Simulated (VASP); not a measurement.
Crystal: MnPd.

```
Mn Pd
1.0
     2.87700    0.00000    0.00000
     0.00000    2.87700    0.00000
     0.00000    0.00000    7.17000
Mn Pd
2 2
Cartesian
  0.0000 0.0000 0.0000
  0.0000 0.0000 3.5850
  1.4385 1.4385 1.7925
  1.4385 1.4385 5.3775
```

Base run:

- Program: VASP 6.6.1
- Functional: PBEsol
- Potentials or basis: VASP PAW PBE potentials, release 64 (Mn_pv, Pd)
- Cutoff: 520 eV
- k mesh: 9 × 9 × 4
- Occupations: fermi-dirac, width 0.1 eV
- Spin: collinear spin, typed start
- Starting moments: [4.0, 4.0, 0.0, 0.0] μB

Its results: band gap on the k mesh none (metal or under the smearing width); pressure -4.4 GPa.

**Question.** The run is repeated on the same cell with these changes: spin from collinear spin, typed start to no spin polarisation; further incar settings from ALGO = Normal; EDIFF = 1e-06; NBANDS = 35 to ALGO = Fast; EDIFF = 1e-06; NBANDS = 31. What comes out?

**Answer.** Band gap on the k mesh none (metal or under the smearing width); pressure -26.0 GPa.

Caveats: the PAW data sets were made with another functional, which shifts forces and pressure a little (some runs); so large a pressure means that the cell lies far from this level's equilibrium, or that cutoff or potentials fall short (some runs); the potentials were made for another functional, which shifts forces and pressure (some runs).

Timing: of two timed runs behind this (PBEsol single point; inputs of 4 atoms), the shorter took 50 s of wall time and the longer 76 s, on one MPI rank of Intel Xeon 6975P-C (Granite Rapids). Launch command: `mpirun -np 1 vasp_std > vasp.out`. The hosts were shared with other jobs, which can slow a run.
